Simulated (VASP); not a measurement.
# SrPb3 (Pm-3m) in VASP: single point with PBE

Aim: the single point of SrPb3 with PBE.

Everything below comes from runs of VASP 6.6.1. Logs are shortened: lines on timing, memory, paths and dates and some standing lists are left out, and cuts for length are marked.

**1. The structure**

Symmetry: Pm-3m, No. 221, cubic system. Conventional cell: a = 5.005 Å, b = 5.005 Å, c = 5.005 Å, α = 90.00°, β = 90.00°, γ = 90.00°. Sr (site symmetry m-3m) is surrounded by 12 Pb at 3.54 Å. Pb (site symmetry 4/mmm) has 4 Sr at 3.54 Å and 8 Pb at 3.54 Å as nearest neighbours.

The cell comes from a database or a generator and needn't be the stable form of this composition.

**2. Single point, PBE**

File INCAR:

```
SYSTEM = SrPb3
ALGO     = Normal         ! electronic algorithm
EDIFF    = 1E-6           ! SCF threshold, eV
ENCUT    = 520            ! plane-wave cutoff, eV
GGA      = PE             ! functional
ISIF     = 2              ! what is computed and relaxed
ISMEAR   = 0              ! smearing method
LASPH    = .TRUE.         ! aspherical terms in the spheres
LCHARG   = .TRUE.         ! write CHGCAR
LELF     = .TRUE.         ! ELF
LREAL    = .FALSE.        ! projectors in reciprocal space
LVHAR    = .TRUE.       
LWAVE    = .FALSE.        ! write WAVECAR
NBANDS   = 34             ! bands
NELM     = 100            ! most SCF steps
PREC     = Accurate       ! precision mode
SIGMA    = 0.1            ! smearing width, eV
```

File KPOINTS:

```
k-points
0
G
  4 4 4
  0 0 0
```

File POSCAR:

```
SrPb3
1.0
    5.0048220000      0.0000000000      0.0000000000
    0.0000000000      5.0048220000      0.0000000000
    0.0000000000      0.0000000000      5.0048220000
Sr Pb
1 3
Direct
    0.0000000000      0.0000000000      0.0000000000
    0.0000000000      0.5000000000      0.5000000000
    0.5000000000      0.0000000000      0.5000000000
    0.5000000000      0.5000000000      0.0000000000
```

Potentials or basis: VASP PAW PBE potentials, release 64 (Sr_sv, Pb_d).

Run with:

```
$ cat potpaw_PBE.64/Sr_sv/POTCAR potpaw_PBE.64/Pb_d/POTCAR > POTCAR
$ mpirun -np 1 vasp_std > vasp.out
```

OUTCAR:

```text
SYSTEM = SrPb3
   EDIFF = 1E-6
   ENCUT = 520
   GGA = PE
   ISIF = 2
   ISMEAR = 0
   LASPH = .TRUE.
   LREAL = .FALSE.
   NELM = 100
   PREC = Accurate

 ion  position               nearest neighbor table
   1  0.000  0.000  0.000-   2 3.54   3 3.54   4 3.54   2 3.54   3 3.54   2 3.54   4 3.54   2 3.54
                             3 3.54   4 3.54   3 3.54   4 3.54
   2  0.000  0.500  0.500-   1 3.54   3 3.54   4 3.54   1 3.54   4 3.54   1 3.54   3 3.54   1 3.54
                             3 3.54   4 3.54   4 3.54   3 3.54
   3  0.500  0.000  0.500-   1 3.54   2 3.54   4 3.54   1 3.54   4 3.54   2 3.54   4 3.54   4 3.54
                             1 3.54   2 3.54   1 3.54   2 3.54
   4  0.500  0.500  0.000-   1 3.54   2 3.54   3 3.54   2 3.54   3 3.54   1 3.54   3 3.54   3 3.54
                             1 3.54   2 3.54   2 3.54   1 3.54

  LATTYP: Found a simple cubic cell.
 ALAT       =     5.0048220000

  Lattice vectors:

 A1 = (   5.0048220000,   0.0000000000,   0.0000000000)
 A2 = (   0.0000000000,   5.0048220000,   0.0000000000)
 A3 = (   0.0000000000,   0.0000000000,   5.0048220000)

Analysis of symmetry for initial positions (statically):
=====================================================================
 Subroutine PRICEL returns:
 Original cell was already a primitive cell.

 Routine SETGRP: Setting up the symmetry group for a
 simple cubic supercell.

 Subroutine GETGRP returns: Found 48 space group operations
 (whereof 48 operations were pure point group operations)
 out of a pool of 48 trial point group operations.

The static configuration has the point symmetry O_h .

Analysis of symmetry for dynamics (positions and initial velocities):
=====================================================================
 Subroutine PRICEL returns:
 Original cell was already a primitive cell.

 Routine SETGRP: Setting up the symmetry group for a
 simple cubic supercell.

 Subroutine GETGRP returns: Found 48 space group operations
 (whereof 48 operations were pure point group operations)
 out of a pool of 48 trial point group operations.

The dynamic configuration has the point symmetry O_h .

 Subroutine INISYM returns: Found 48 space group operations
 (whereof 48 operations are pure point group operations),
 and found     1 'primitive' translations

----------------------------------------------------------------------------------------

                                     Primitive cell

  volume of cell :     125.3620

  direct lattice vectors                    reciprocal lattice vectors
     5.004822000  0.000000000  0.000000000     0.199807306  0.000000000  0.000000000
     0.000000000  5.004822000  0.000000000     0.000000000  0.199807306  0.000000000
     0.000000000  0.000000000  5.004822000     0.000000000  0.000000000  0.199807306

  length of vectors
     5.004822000  5.004822000  5.004822000     0.199807306  0.199807306  0.199807306

  position of ions in fractional coordinates (direct lattice)
     0.000000000  0.000000000  0.000000000
     0.000000000  0.500000000  0.500000000
     0.500000000  0.000000000  0.500000000
     0.500000000  0.500000000  0.000000000

  ion indices of the primitive-cell ions
   primitive index   ion index
                 1           1
                 2           2
                 3           3
                 4           4

----------------------------------------------------------------------------------------

 KPOINTS: k-points

Automatic generation of k-mesh.
 Grid dimensions read from file:
 generate k-points for:    4    4    4

 Generating k-lattice:

  Cartesian coordinates                     Fractional coordinates (reciprocal lattice)
     0.049951826  0.000000000  0.000000000     0.250000000  0.000000000  0.000000000
     0.000000000  0.049951826  0.000000000     0.000000000  0.250000000  0.000000000
     0.000000000  0.000000000  0.049951826     0.000000000  0.000000000  0.250000000

  Length of vectors
     0.049951826  0.049951826  0.049951826

  Shift w.r.t. Gamma in fractional coordinates (k-lattice)
     0.000000000  0.000000000  0.000000000

 Subroutine IBZKPT returns following result:
 ===========================================

 Found     10 irreducible k-points:

 Following reciprocal coordinates:
            Coordinates               Weight
  0.000000  0.000000  0.000000      1.000000
  0.250000  0.000000  0.000000      6.000000
  0.500000  0.000000  0.000000      3.000000
  0.250000  0.250000  0.000000     12.000000
  0.500000  0.250000  0.000000     12.000000
  0.500000  0.500000  0.000000      3.000000
  0.250000  0.250000  0.250000      8.000000
  0.500000  0.250000  0.250000     12.000000
  0.500000  0.500000  0.250000      6.000000
  0.500000  0.500000  0.500000      1.000000
   k-points           NKPTS =     10   k-points in BZ     NKDIM =     10   number of bands    NBANDS=     34
   number of dos      NEDOS =    301   number of ions     NIONS =      4
   total plane-waves  NPLWV =  64000
   dimension x,y,z NGX =    40 NGY =   40 NGZ =   40
   dimension x,y,z NGXF=    80 NGYF=   80 NGZF=   80
   ions per type =               1   3
   NGX,Y,Z   is equivalent  to a cutoff of  13.29, 13.29, 13.29 a.u.
   NGXF,Y,Z  is equivalent  to a cutoff of  26.57, 26.57, 26.57 a.u.
 SYSTEM =  SrPb3
   PREC   = accura    normal or accurate (medium, high low for compatibility)
   ISTART =      0    job   : 0-new  1-cont  2-samecut
   ICHARG =      2    charge: 1-file 2-atom 10-const
   ISPIN  =      1    spin polarized calculation?
   LNONCOLLINEAR =      F non collinear calculations
   LSORBIT =      F    spin-orbit coupling
   LASPH  =      T    aspherical Exc in radial PAW
   ENCUT  =  520.0 eV  38.22 Ry    6.18 a.u.   9.31  9.31  9.31*2*pi/ulx,y,z
   NELM   =    100;   NELMIN=  2; NELMDL= -5     # of ELM steps
   EDIFF  = 0.1E-05   stopping-criterion for ELM
   LREAL  =      F    real-space projection
   EDIFFG = 0.1E-04   stopping-criterion for IOM
   NSW    =      0    number of steps for IOM
   IBRION =     -1    ionic relax: 0-MD 1-quasi-New 2-CG
   NFREE  =      0    steps in history (QN), initial steepest desc. (CG)
   ISIF   =      2    stress and relaxation
   ISYM   =      2    0-nonsym 1-usesym 2-fastsym
   POTIM  = 0.5000    time-step for ionic-motion
   TEBEG  =    0.0;   TEEND  =   0.0 temperature during run
   PSTRESS=    0.0 pullay stress
   NELECT =      52.0000    total number of electrons
   NUPDOWN=      -1.0000    fix difference up-down
   EMIN   =  10.00;   EMAX   =-10.00  energy-range for DOS
   EFERMI =   0.00;   METHOD = LEGACY
   ISMEAR =     0;   SIGMA  =   0.10  broadening in eV -4-tet -1-fermi 0-gaus
   EFERMI_NEDOS =   21; number of points for ismear=-14 and -15
   IALGO  =     38    algorithm
   IMIX   =      4    mixing-type and parameters
     AMIX     =   0.40;   BMIX     =  1.00
     AMIX_MAG =   1.60;   BMIX_MAG =  1.00
  volume/ion in A,a.u.               =      31.34       211.50
  Fermi-wavevector in a.u.,A,eV,Ry     =   1.220920  2.307205 20.281475  1.490646
  Thomas-Fermi vector in A             =   2.356121
   LORBIT       =      0    0 simple, 1 ext, 2 COOP (PROOUT), +10 PAW based schemes
   GGA     = PE    functional components
   LHFCALC =     F    Hartree Fock is set to
   AEXX    =    0.0000 exact exchange contribution
   IVDW    =     0    specifies the selected vdW correction
   LEPSILON=     F    determine dielectric tensor
   LRPA    =     F    only Hartree local field effects (RPA)
 non-spin polarized calculation
 Gauss-broadening in eV      SIGMA  =   0.10
  energy-cutoff  :      520.00
  volume of cell :      125.36
 maximum number of plane-waves:      3415
 NGX is ok and might be reduce to    40
   NGX = 19   NGY = 19   NGZ = 19

 number of electron      52.0000013 magnetization

 Free energy of the ion-electron system (eV)
  ---------------------------------------------------
  ext. energy  EPLUGINS =         0.00000000
  ---------------------------------------------------
  free energy    TOTEN  =       -13.60364170 eV

  energy without entropy =      -13.58595535  energy(sigma->0) =      -13.59479853

 E-fermi :   5.9687     XC(G=0):  -9.8238

 val. band max:        5.9234444195   @ k =   0.2500   0.2500   0.0000
 cond. band min:       6.0865767131   @ k =   0.2500   0.0000   0.0000
 fundamental gap:      0.1631322937
 Fermi energy:         5.9686956771

 k-point     1 :       0.0000    0.0000    0.0000
  band No.  band energies     occupation
      1     -29.6131      2.00000
      2     -11.6740      2.00000
      3     -11.6740      2.00000
      4     -11.6740      2.00000
      5     -10.9339      2.00000
      6     -10.9339      2.00000
[... 26 lines left out ...]
     33       9.1782      0.00000
     34       9.1782      0.00000

 k-point     2 :       0.2500    0.0000    0.0000
  band No.  band energies     occupation
      1     -29.6128      2.00000
      2     -11.7171      2.00000
      3     -11.6980      2.00000
      4     -11.6980      2.00000
      5     -10.9260      2.00000
      6     -10.8782      2.00000
[... 26 lines left out ...]
     33       9.8271      0.00000
     34       9.8271      0.00000

 k-point     3 :       0.5000    0.0000    0.0000
  band No.  band energies     occupation
      1     -29.6124      2.00000
      2     -11.7576      2.00000
      3     -11.7205      2.00000
      4     -11.7205      2.00000
      5     -10.9173      2.00000
      6     -10.8019      2.00000
[... 26 lines left out ...]
     33       9.8053      0.00000
     34      11.6558      0.00000
[... 186 lines left out ...]
 k-point     9 :       0.5000    0.5000    0.2500
  band No.  band energies     occupation
      1     -29.6115      2.00000
      2     -11.7298      2.00000
      3     -11.7143      2.00000
      4     -11.7143      2.00000
      5     -10.8392      2.00000
      6     -10.8392      2.00000
[... 26 lines left out ...]
     33      10.4988      0.00000
     34      11.4379      0.00000

 k-point    10 :       0.5000    0.5000    0.5000
  band No.  band energies     occupation
      1     -29.6113      2.00000
      2     -11.6981      2.00000
      3     -11.6981      2.00000
      4     -11.6981      2.00000
      5     -10.8508      2.00000
      6     -10.8508      2.00000
[... 26 lines left out ...]
     33      11.4239      0.00000
     34      11.4321      0.00000

------------------------ aborting loop because EDIFF is reached ----------------------------------------

  FORCE on cell =-STRESS in cart. coord.  units (eV):
  Direction    XX          YY          ZZ          XY          YZ          ZX
  --------------------------------------------------------------------------------------
  -------------------------------------------------------------------------------------
  Total        1.2844030      1.2844030      1.2844030     -0.0000000     -0.0000000      0.0000000
  in kB       16.4151927     16.4151927     16.4151927     -0.0000000     -0.0000000      0.0000000
  external PRESSURE =      16.4151927 kB  Pullay stress =       0.0000000 kB

 VOLUME and BASIS-vectors are now :
 -----------------------------------------------------------------------------
  energy-cutoff  :      520.00
  volume of cell :      125.36
      direct lattice vectors                 reciprocal lattice vectors
     5.004822000  0.000000000  0.000000000     0.199807306  0.000000000  0.000000000
     0.000000000  5.004822000  0.000000000     0.000000000  0.199807306  0.000000000
     0.000000000  0.000000000  5.004822000     0.000000000  0.000000000  0.199807306

 POSITION                                       TOTAL-FORCE (eV/Angst)
 -----------------------------------------------------------------------------------
      0.00000      0.00000      0.00000         0.000000      0.000000      0.000000
      0.00000      2.50241      2.50241         0.000000      0.000000      0.000000
      2.50241      0.00000      2.50241         0.000000      0.000000      0.000000
      2.50241      2.50241      0.00000         0.000000      0.000000      0.000000
 -----------------------------------------------------------------------------------
    total drift:                               -0.000000     -0.000000     -0.000000

  FREE ENERGIE OF THE ION-ELECTRON SYSTEM (eV)
  ---------------------------------------------------
  free  energy   TOTEN  =       -13.6036417044 eV

  energy  without entropy=      -13.5859553548  energy(sigma->0) =      -13.59479853
```

Run time: 50 s. Hardware: 1 thread of AMD EPYC 7R13 (Zen 3), shared host; peak memory 0.21 GiB.

What came out:

| Property | Result |
| --- | --- |
| Free energy | -13.6036 eV |
| Pressure | 1.6 GPa |
| Band gap on the k mesh | none (metal or under the smearing width) |

The run has no spin-orbit coupling, so splittings on Pb are missing.
